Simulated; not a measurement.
# BaC2 (I4/mmm): further runs

The runs below take BaC2 through single point, equation of state, with PBEsol.

Program: an electronic-structure code. These are calculated values, not measurements. Logs are shortened: lines on timing, memory, paths and dates and some standing lists are left out, and cuts for length are marked.

## 1. The crystal as given

It takes space group I4/mmm (No. 139, tetragonal). Conventional cell: a = 4.407 Å, b = 4.407 Å, c = 7.269 Å, α = 90.00°, β = 90.00°, γ = 90.00°. Around Ba (site symmetry 4/mmm) lie 10 C at 3.00 to 3.18 Å. Around C (site symmetry 4mm) lie 1 C at 1.26 Å.

The cell comes from a database or a generator and needn't be the stable form of this composition.

## 2. Single point, PBEsol, 22.12 Å³/atom (volume scaled by 0.94)

Input file input.yaml:

```yaml
crystal:
  lattice:
    - [-2.1585385619, 2.1585385619, 3.560298855]
    - [2.1585385619, -2.1585385619, 3.560298855]
    - [2.1585385619, 2.1585385619, -3.560298855]
  atoms:
    - { symbol: Ba, position: [0.0, 0.0, 0.0] }
    - { symbol: C, position: [0.412992, 0.412992, 0.0] }
    - { symbol: C, position: [0.587008, 0.587008, 0.0] }
hamiltonian:
  xc: pbesol
  pseudopotentials: { kind: paw }
kpoints:
  mp_grid: { grid: [9, 9, 9] }
scf:
  occupations: { method: fermi_dirac, width: 0.05 }
output:
  forces: true
  stress: true
  eigenvalues: true
  write_density: true
  write_potential: true
  elf: true
  volumetric_format: npy
```

Potentials or basis: built-in PAW.

Started as:

```
$ dft run input.yaml --threads 2 --pin off --max-ram 5632MiB --backend cpu --events-out ev --progress --plain --runs-dir out
```

What it wrote:

```text
Warning: RAYON_NUM_THREADS=2 ignored (pool sized by the plan → 2); use --threads N
Engine: dft, x86_64-unknown-linux-gnu
Pseudopotentials: kind: paw
Pseudopotential: Ba, paw, valence charge 10, recommended cutoff 420 eV (normal), Ba.paw
Pseudopotential: C, paw, valence charge 4, recommended cutoff 420 eV (normal), C.paw
Functional definition: PBEsol
  exchange = pbesol_x
  correlation = pbesol_c
Crystal: 3 atoms, lattice volume = 66.354 Å³
Basis set: ecut = 420 eV, 1283 PW (Γ), exchange–correlation on 64×64×64 points (8 copies of the dense FFT grid, shifted against one another)
Bands: 13, of which v1, the nominal top of the filled ones, is band 9 counted from 1 (8 counted from 0)
Symmetry: 16 space group operations
Space group: I4/mmm (ITA 139), of the structure as read, at distance tolerance 4.0e-5 Å
k-points: 75 of 729
Non-local potential: Ba, projectors of the file, l = 0: 3, l = 1: 2, l = 2: 2, l = 3: 2
Non-local potential: C, projectors of the file, l = 0: 2, l = 1: 2, l = 2: 1
PAW form: soft (Blöchl's): semilocal exchange-correlation on the pseudo side does not see the compensation charge
PAW frozen core: Ba, regenerated for the run's functional, and the local potential with it (the file was generated under x = pbe(κ = 0.804, μ = 0.2195149727645171), c = pbe(β = 0.06672455060314922))
PAW frozen core: C, regenerated for the run's functional, and the local potential with it (the file was generated under x = pbe(κ = 0.804, μ = 0.2195149727645171), c = pbe(β = 0.06672455060314922))
PAW one-centre angular grid: Ba, 194 points (default); XC on 64 Gauss nodes
PAW one-centre angular grid: C, 110 points (default); XC on 64 Gauss nodes
Initial density: superposition of atomic densities (neutral atoms: chi_scale 0, normalization atom), corrected by the library's trained network
Initial wavefunctions: pseudopotential atomic-orbital guess
Functional: x = pbesol(κ = 0.804, μ = 0.12345679012345678), c = pbesol(β = 0.046)
SCF iter   1: F=—  HF=-6355.490321 eV  |F-HF|=—  |Δ(HF+E_count)|=         —  Δρ=4.39e-3  dr2=1.61e-2  ethr=1.77e-3  ⟨swp⟩=7.5  Hψ=7692  notcnv=0
preconditioner: auto → none  [insulator: Δε(μ)=1.345 eV  Ē_g=11.581 eV  σ=0.050 eV  W_gap=1.00  n_scr=14 (ndim 8)  ℏωp=18.2 eV  f_vac=0.001  D(μ)=0.00/eV (n_scr^D=0)  ε∞_Penn≈3.5]
SCF iter   2: F=—  HF=-6355.487064 eV  |F-HF|=—  |Δ(HF+E_count)|=   3.26e-3  Δρ=1.51e-3  dr2=1.12e-3  ethr=8.95e-5  ⟨swp⟩=2.4  Hψ=2215  notcnv=0
SCF iter   3: F=—  HF=-6355.487174 eV  |F-HF|=—  |Δ(HF+E_count)|=   1.10e-4  Δρ=7.47e-4  dr2=1.97e-4  ethr=6.20e-6  ⟨swp⟩=2.0  Hψ=1292  notcnv=0
SCF iter   4: F=—  HF=-6355.487367 eV  |F-HF|=—  |Δ(HF+E_count)|=   1.93e-4  Δρ=1.71e-4  dr2=1.08e-5  ethr=1.09e-6  ⟨swp⟩=2.0  Hψ=1239  notcnv=0
SCF iter   5: F=—  HF=-6355.487380 eV  |F-HF|=—  |Δ(HF+E_count)|=   1.31e-5  Δρ=2.66e-5  dr2=2.73e-7  ethr=6.01e-8  ⟨swp⟩=3.0  Hψ=1574  notcnv=0
SCF iter   6: F=-6355.487381 eV  HF=-6355.487381 eV  |F-HF|=3.96e-9  |Δ(HF+E_count)|=   5.76e-7  Δρ=4.32e-6  dr2=7.06e-9  ethr=5.56e-10  ⟨swp⟩=10.7  Hψ=8186  notcnv=0
SCF 1 converged in 6 iterations: F = -6355.487381 eV  dr2 = 7.06e-9
SCF converged after 6 iterations
Free energy (F): -6355.487381 eV
Harris-Foulkes:  -6355.487381 eV  (|F-HF|=3.96e-9)
Internal energy: -6355.487380 eV  (E = F + TS)
E sigma→0 (E₀):  -6355.487381 eV
Entropy (-TS):   -0.000000 eV (-0.000 meV/atom)
Fermi energy:    5.884024 eV
--- Per-component energies (eV) ---
  E_band       = -63.559467
  E_kinetic    = 341.961416
  E_local      = -565.074712  (includes V_loc(G=0)·N_el)
  E_nonlocal   = 114.850978
  E_hartree    = 173.063385
  E_xc         = -260.602423
  E_vxc        = -251.831597  (∫ρ·V_xc dr)
  E_paw        = -5330.434193  (= ΣΔE_a)
  E_vpaw       = -49.592251  (= ΣTr[D̂ρ^β])
  E_aug_tail   = 0.000012  (compensation charges beyond the density's cutoff)
  E_ewald      = -829.445476
  E_core_change = 0.193634  (= ΣΔE_core)
  E_smearing   = -0.000000  (= −TS)
  E_closure    = 0.000000  (closes the sum)
  Σ components = -6355.487381   (vs F -6355.487381, Δ=0.00e0)
--- Forces (eV/Å), atoms counted from 1 ---
  atom   1  Ba    -0.00000000     0.00000000     0.00000000
  atom   2  C      0.00000000     0.00000000    -1.78158687
  atom   3  C     -0.00000000     0.00000000     1.78158687
  max |Σ_I F_I| component: 2.78e-17 eV/Å
--- Stress (GPa, compression-positive) ---
       -0.098514      -0.000000       0.000000
       -0.000000      -0.098514       0.000000
        0.000000      -0.000000       5.974084
  P = ⅓ Tr σ = 1.9257 GPa (19.257 kbar)
--- Band table (eV; the first three rows and the last of 75) ---
  k-point 0: bands = ["-20.7038", "-7.1652", "-5.7803", "-5.7803", "-5.6966", "2.6259", "3.2731", "4.1022", "4.1022", "8.2986", "8.2986", "8.8819", "10.0001"]
  k-point 1: bands = ["-20.6954", "-7.3196", "-5.8192", "-5.7148", "-5.6006", "2.5746", "3.1970", "3.8946", "4.0732", "7.9738", "8.7302", "9.2924", "10.3887"]
  k-point 2: bands = ["-20.6744", "-7.4980", "-5.9165", "-5.7621", "-5.4596", "2.4990", "3.0056", "3.8936", "4.0444", "7.3486", "9.8775", "10.3807", "10.9143"]
  k-point 74: bands = ["-20.6643", "-7.2275", "-6.2011", "-5.8852", "-5.8017", "2.2734", "3.8226", "3.8929", "4.8015", "7.9668", "11.5468", "11.6156", "11.7200"]
```

Run time: 3.6 s. Hardware: 2 threads of Intel Xeon at 2.70GHz, shared host; peak memory 0.4 GiB.

Results:

- Free energy: -6355.4874 eV
- Pressure: 1.9 GPa
- Largest force: 1.782 eV/Å
- Band gap on the k mesh: 1.43 eV, indirect (least direct gap 2.25 eV)

Caveat: odd divisions of the mesh miss points on the zone boundary, where band edges often lie, so the gap on the mesh can be too wide; spin-orbit coupling is left out, which moves the levels of the heavy elements; the PAW data sets come from PBE, with cores solved anew for the run's functional, which leaves a small shift of forces and pressure; forces of over 1 eV/Å show positions far from the minimum, so gaps and moduli don't describe the material at rest.

## 3. Single point, PBEsol, 22.59 Å³/atom (volume scaled by 0.96)

input.yaml, as its differences from that of step 2:

```diff
@@ -2,5 +2,5 @@
   lattice:
-    - [-2.1585385619, 2.1585385619, 3.560298855]
-    - [2.1585385619, -2.1585385619, 3.560298855]
-    - [2.1585385619, 2.1585385619, -3.560298855]
+    - [-2.1737400385, 2.1737400385, 3.5853722083]
+    - [2.1737400385, -2.1737400385, 3.5853722083]
+    - [2.1737400385, 2.1737400385, -3.5853722083]
   atoms:
```

Potentials or basis: built-in PAW.

Started as:

```
$ dft run input.yaml --threads 2 --pin off --max-ram 5632MiB --backend cpu --events-out ev --progress --plain --runs-dir out
```

It took 2.9 s on 2 threads of Intel Xeon at 2.70GHz, shared host; peak memory 0.4 GiB.

Results (log left out):

```yaml
Free_energy: -6355.4974 eV
Pressure: 0.4 GPa
Largest_force: 1.128 eV/Å
Band_gap_on_the_k_mesh: 1.49 eV, indirect (least direct gap 2.27 eV)
```

Caveat: odd divisions of the mesh miss points on the zone boundary, where band edges often lie, so the gap on the mesh can be too wide; spin-orbit coupling is left out, which moves the levels of the heavy elements; the PAW data sets come from PBE, with cores solved anew for the run's functional, which leaves a small shift of forces and pressure; forces of over 1 eV/Å show positions far from the minimum, so gaps and moduli don't describe the material at rest.

## 4. Single point, PBEsol, 23.06 Å³/atom (volume scaled by 0.98)

Input file input.yaml:

```yaml
crystal:
  lattice:
    - [-2.1887318228, 2.1887318228, 3.6100996945]
    - [2.1887318228, -2.1887318228, 3.6100996945]
    - [2.1887318228, 2.1887318228, -3.6100996945]
  atoms:
    - { symbol: Ba, position: [0.0, 0.0, 0.0] }
    - { symbol: C, position: [0.412992, 0.412992, 0.0] }
    - { symbol: C, position: [0.587008, 0.587008, 0.0] }
hamiltonian:
  xc: pbesol
  pseudopotentials: { kind: paw }
kpoints:
  mp_grid: { grid: [9, 9, 9] }
scf:
  occupations: { method: fermi_dirac, width: 0.05 }
output:
  forces: true
  stress: true
  eigenvalues: true
```

Started as:

```
$ dft run input.yaml --threads 2 --pin off --max-ram 5632MiB --backend cpu --events-out ev --progress --plain --runs-dir out
```

It took 2.8 s on 2 threads of Intel Xeon at 2.70GHz, shared host; peak memory 0.4 GiB.

It converged, with:

- Free energy: -6355.4943 eV
- Pressure: -1.0 GPa
- Largest force: 0.514 eV/Å
- Band gap on the k mesh: 1.54 eV, indirect (least direct gap 2.29 eV)

Caveat: odd divisions of the mesh miss points on the zone boundary, where band edges often lie, so the gap on the mesh can be too wide; spin-orbit coupling is left out, which moves the levels of the heavy elements; the PAW data sets come from PBE, with cores solved anew for the run's functional, which leaves a small shift of forces and pressure.

## 5. Single point, PBEsol, 23.53 Å³/atom

input.yaml, as its differences from that of step 4:

```diff
@@ -2,5 +2,5 @@
   lattice:
-    - [-2.1887318228, 2.1887318228, 3.6100996945]
-    - [2.1887318228, -2.1887318228, 3.6100996945]
-    - [2.1887318228, 2.1887318228, -3.6100996945]
+    - [-2.203521, 2.203521, 3.634493]
+    - [2.203521, -2.203521, 3.634493]
+    - [2.203521, 2.203521, -3.634493]
   atoms:
```

Started as:

```
$ dft run input.yaml --threads 2 --pin off --max-ram 5632MiB --backend cpu --events-out ev --progress --plain --runs-dir out
```

Wall time 3 s (2 threads of Intel Xeon at 2.70GHz, shared host); peak memory 0.41 GiB.

It converged, with:

- Free energy: -6355.4794 eV
- Pressure: -2.3 GPa
- Largest force: 0.063 eV/Å
- Band gap on the k mesh: 1.58 eV, indirect (least direct gap 2.30 eV)

Caveat: odd divisions of the mesh miss points on the zone boundary, where band edges often lie, so the gap on the mesh can be too wide; spin-orbit coupling is left out, which moves the levels of the heavy elements; the PAW data sets come from PBE, with cores solved anew for the run's functional, which leaves a small shift of forces and pressure.

## 6. Single point, PBEsol, 24.00 Å³/atom (volume scaled by 1.02)

input.yaml, as its differences from that of step 5:

```diff
@@ -2,5 +2,5 @@
   lattice:
-    - [-2.203521, 2.203521, 3.634493]
-    - [2.203521, -2.203521, 3.634493]
-    - [2.203521, 2.203521, -3.634493]
+    - [-2.2181142796, 2.2181142796, 3.6585631915]
+    - [2.2181142796, -2.2181142796, 3.6585631915]
+    - [2.2181142796, 2.2181142796, -3.6585631915]
   atoms:
@@ -20 +20,5 @@
   eigenvalues: true
+  write_density: true
+  write_potential: true
+  elf: true
+  volumetric_format: npy
```

Potentials or basis: built-in PAW.

Started as:

```
$ dft run input.yaml --threads 2 --pin off --max-ram 5632MiB --backend cpu --events-out ev --progress --plain --runs-dir out
```

Wall time 3.5 s (2 threads of Intel Xeon at 2.70GHz, shared host); peak memory 0.42 GiB.

The run converged. Its results:

| Quantity | Value |
| --- | --- |
| Free energy | -6355.4540 eV |
| Pressure | -3.5 GPa |
| Largest force | 0.605 eV/Å |
| Band gap on the k mesh | 1.63 eV, indirect (least direct gap 2.31 eV) |

Caveat: odd divisions of the mesh miss points on the zone boundary, where band edges often lie, so the gap on the mesh can be too wide; spin-orbit coupling is left out, which moves the levels of the heavy elements; the PAW data sets come from PBE, with cores solved anew for the run's functional, which leaves a small shift of forces and pressure.

## 7. Single point, PBEsol, 24.47 Å³/atom (volume scaled by 1.04)

Input file input.yaml:

```yaml
crystal:
  lattice:
    - [-2.2325180227, 2.2325180227, 3.6823207611]
    - [2.2325180227, -2.2325180227, 3.6823207611]
    - [2.2325180227, 2.2325180227, -3.6823207611]
  atoms:
    - { symbol: Ba, position: [0.0, 0.0, 0.0] }
    - { symbol: C, position: [0.412992, 0.412992, 0.0] }
    - { symbol: C, position: [0.587008, 0.587008, 0.0] }
hamiltonian:
  xc: pbesol
  pseudopotentials: { kind: paw }
kpoints:
  mp_grid: { grid: [9, 9, 9] }
scf:
  occupations: { method: fermi_dirac, width: 0.05 }
output:
  forces: true
  stress: true
  eigenvalues: true
```

Started as:

```
$ dft run input.yaml --threads 2 --pin off --max-ram 5632MiB --backend cpu --events-out ev --progress --plain --runs-dir out
```

It took 2.3 s on 2 threads of Intel Xeon at 2.70GHz, shared host; peak memory 0.41 GiB.

The run converged. Its results:

```yaml
Free_energy: -6355.4190 eV
Pressure: -4.5 GPa
Largest_force: 1.115 eV/Å
Band_gap_on_the_k_mesh: 1.67 eV, indirect (least direct gap 2.32 eV)
```

Caveat: odd divisions of the mesh miss points on the zone boundary, where band edges often lie, so the gap on the mesh can be too wide; spin-orbit coupling is left out, which moves the levels of the heavy elements; the PAW data sets come from PBE, with cores solved anew for the run's functional, which leaves a small shift of forces and pressure; forces of over 1 eV/Å show positions far from the minimum, so gaps and moduli don't describe the material at rest.

## 8. Single point, PBEsol, 24.94 Å³/atom (volume scaled by 1.06)

input.yaml, as its differences from that of step 7:

```diff
@@ -2,5 +2,5 @@
   lattice:
-    - [-2.2325180227, 2.2325180227, 3.6823207611]
-    - [2.2325180227, -2.2325180227, 3.6823207611]
-    - [2.2325180227, 2.2325180227, -3.6823207611]
+    - [-2.2467382661, 2.2467382661, 3.7057756658]
+    - [2.2467382661, -2.2467382661, 3.7057756658]
+    - [2.2467382661, 2.2467382661, -3.7057756658]
   atoms:
```

Started as:

```
$ dft run input.yaml --threads 2 --pin off --max-ram 5632MiB --backend cpu --events-out ev --progress --plain --runs-dir out
```

Run time: 2.4 s. Hardware: 2 threads of Intel Xeon at 2.70GHz, shared host; peak memory 0.41 GiB.

Results (log left out):

- Free energy: -6355.3753 eV
- Pressure: -5.4 GPa
- Largest force: 1.594 eV/Å
- Band gap on the k mesh: 1.70 eV, indirect (least direct gap 2.33 eV)

Caveat: odd divisions of the mesh miss points on the zone boundary, where band edges often lie, so the gap on the mesh can be too wide; spin-orbit coupling is left out, which moves the levels of the heavy elements; the PAW data sets come from PBE, with cores solved anew for the run's functional, which leaves a small shift of forces and pressure; forces of over 1 eV/Å show positions far from the minimum, so gaps and moduli don't describe the material at rest.

## 9. Equation of state, PBEsol

Potentials or basis: built-in PAW.

No new run: the results of the series are fitted here.

Results:

| Item | Value |
| --- | --- |
| Equilibrium volume | 22.71 Å³/atom |
| Bulk modulus at fixed shape and positions | 70 GPa |
| Pressure derivative of the bulk modulus | 4.0 |

Energy against volume, from the lowest point:
```
volume (Å³/atom)  energy (meV/atom)
          22.118               3.33
          22.589               0.00
          23.059               1.02
          23.530               5.98
          24.000              14.46
          24.471              26.13
          24.942              40.67
```

Caveat: the cell was scaled at fixed shape and fractional positions, which overstates the stiffness of a crystal with free parameters, most of all of layers and chains. The run has no spin-orbit coupling, so splittings on Ba are missing.
